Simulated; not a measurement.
Input and command of a calculation (plane waves; scalar-relativistic PAW potentials unless the input names others):

```yaml
crystal:
  lattice:
    - [2.93779659, 0.0, 0.0]
    - [0.0, 1.67062015, 0.0]
    - [0.0, 0.0, 3.28219453]
  atoms:
    - { symbol: P, position: [0.6907883121, 0.25, 0.0641386017] }
    - { symbol: P, position: [0.3092116879, 0.75, 0.9358613983] }
    - { symbol: P, position: [0.1907883121, 0.25, 0.4358613983] }
    - { symbol: P, position: [0.8092116879, 0.75, 0.5641386017] }
    - { symbol: Ru, position: [0.491111514, 0.25, 0.7063186982] }
    - { symbol: Ru, position: [0.508888486, 0.75, 0.2936813018] }
    - { symbol: Ru, position: [0.991111514, 0.25, 0.7936813018] }
    - { symbol: Ru, position: [0.008888486, 0.75, 0.2063186982] }
basis:
  ecutwfc: 420
kpoints:
  mp_grid: { grid: [6, 12, 6] }
hamiltonian:
  xc: pbe
scf:
  occupations: { method: gaussian, width: 0.1 }
  max_iter: 80
output:
  forces: true
  eigenvalues: true
  stress: true
```

```bash
dft run input.yaml --threads 2 --pin off --max-ram 5120MiB --backend cpu --events-out ev --progress --plain --runs-dir out
```

Abridged log:
```
Basis set: ecut = 420 eV, 311 PW (Γ), exchange–correlation on 40×24×48 points (8 copies of the dense FFT grid, shifted against one another)
Bands: 51, of which v1, the nominal top of the filled ones, is band 42 counted from 1 (41 counted from 0)
Symmetry: 8 space group operations
k-points: 112 of 432
SCF iter   1: F=—  HF=-26266.180654 eV  |F-HF|=—  |Δ(HF+E_count)|=         —  Δρ=5.26e0  dr2=2.85e3  ethr=1.77e-3  ⟨swp⟩=27.5  Hψ=73656  notcnv=0  defer=139
SCF iter   2: F=—  HF=-26270.892002 eV  |F-HF|=—  |Δ(HF+E_count)|=    4.71e0  Δρ=4.35e0  dr2=2.43e3  ethr=1.77e-3  ⟨swp⟩=26.4  Hψ=93027  notcnv=0  defer=770
SCF iter   3: F=—  HF=-25370.342296 eV  |F-HF|=—  |Δ(HF+E_count)|=    9.01e2  Δρ=5.05e-1  dr2=2.54e1  ethr=1.77e-3  ⟨swp⟩=20.4  Hψ=67152  notcnv=0  defer=551
SCF iter   4: F=—  HF=-25371.280251 eV  |F-HF|=—  |Δ(HF+E_count)|=   9.38e-1  Δρ=9.78e-2  dr2=5.70e-1  ethr=1.77e-3  ⟨swp⟩=13.2  Hψ=25412  notcnv=0  defer=472
SCF iter   5: F=—  HF=-25371.661682 eV  |F-HF|=—  |Δ(HF+E_count)|=   3.81e-1  Δρ=2.10e-2  dr2=3.54e-2  ethr=6.78e-4  ⟨swp⟩=8.8  Hψ=19768  notcnv=0  defer=308
automatic band count: iteration 5 solves 50 bands in place of 51: the levels show a gap, and the empty bands left out lie too high to hold charge; the band table lists the bands solved (type scf.n_extra_bands for more)
SCF iter   6: F=—  HF=-25371.647061 eV  |F-HF|=—  |Δ(HF+E_count)|=   1.46e-2  Δρ=2.74e-3  dr2=3.10e-4  ethr=4.22e-5  ⟨swp⟩=4.9  Hψ=16585  notcnv=0  defer=276
SCF iter   7: F=—  HF=-25371.647429 eV  |F-HF|=—  |Δ(HF+E_count)|=   3.68e-4  Δρ=4.09e-4  dr2=6.49e-6  ethr=3.69e-7  ⟨swp⟩=6.6  Hψ=21119  notcnv=1  defer=265
SCF iter   8: F=—  HF=-25371.647355 eV  |F-HF|=—  |Δ(HF+E_count)|=   7.41e-5  Δρ=8.20e-5  dr2=4.05e-7  ethr=7.73e-9  ⟨swp⟩=6.7  Hψ=20095  notcnv=2  defer=262
SCF iter   9: F=-25371.647356 eV  HF=-25371.647356 eV  |F-HF|=5.19e-9  |Δ(HF+E_count)|=   7.92e-7  Δρ=9.32e-6  dr2=6.66e-9  ethr=1.19e-10  ⟨swp⟩=48.2  Hψ=87169  notcnv=0
Error: refused after 9 iterations: one_centre_occupation = 2.17e0 (threshold 2.00e0); read on the Ru atom at site 7 (counted from 0), in its partial waves of l = 1. The loop had accepted its state. The figure is how many electrons the atom's PAW partial-wave expansion lays in one spin orbital inside its sphere. Of a state that the partial waves describe, at an atom whose sphere does not reach far into another's, it is at most what a level can hold: about one, and more with the corrected tetrahedra; the threshold leaves room over one. Most likely the run has filled a ghost state, a level that t ...
```

Task: The run was meant for a cell not far from equilibrium. What should be changed?

Result: The fault is a lattice far too small (lattice vectors times 0.529). Setting it back cures it. The SCF loop closed, but the program refused the state that it reached. A reference run of the cell with lattice vectors 5.5516 0.0000 0.0000; 0.0000 3.1570 0.0000; 0.0000 0.0000 6.2025 Å and the atoms in their places converged, and the end of its own relaxation has pressure 0.00 GPa, largest force 0.000 eV/Å, no gap on the mesh.

It took 8.5 s on 2 threads of Intel(R) Xeon(R) CPU @ 2.80GHz (Skylake/Cascade Lake) (shared host), peak memory 0.42 GiB.